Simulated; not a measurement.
## Na3Hg: how the energy converges with the cutoff

Na3Hg, R-3m, a = 5.376 Å, c = 13.203 Å. The structure is a Materials Project entry; whether it is the stable form wasn't checked. The program: PBE, PAW, cutoff varied, Γ-centred 9×9×9 mesh on 4 atoms, Gaussian smearing 0.10 eV; no spin polarisation. Single points at one geometry, the cutoff alone changed; ΔE is the energy at zero smearing over the run at 600 eV (runs within 0.3 meV/atom of it are left out). The runs up to 350 eV lie under the cutoff recommended for these PAW datasets.

| cutoff (eV) | ΔE (meV/atom) |
| --- | --- |
| 200 | 4788.72 |
| 250 | 671.41 |
| 300 | 66.63 |
| 350 | 4.06 |
| 420 | ? |

Task: Assume ΔE falls exponentially with the cutoff, fit y = ln ΔE against x, the cutoff in eV, to the other rows, and predict the missing value.

Result: y = 8.474, 6.509, 4.199, 1.401. Means x = 275.0, y = 5.1458; Σ(Δx)² = 12500, ΣΔxΔy = -588.2; the slope is their ratio. y = 18.09 − 0.04706 x, a factor of ten per 49 eV. At 420 eV this gives ΔE = 0.19 meV/atom. The run gave 0.91, a ratio of 0.21. Between neighbouring rows the decay runs from a factor of ten per 41 eV to one per 108 eV, so one exponential is only a rough guide. The fast fall gives way to a slow tail, so a fit to low cutoffs promises convergence too early.

Timing: 7 of the runs behind this (PBE single point; inputs of 4 atoms) took 3.1 to 8.7 s of wall time each (median 4.7 s), on 2 threads (processor not recorded). The program was a development build.
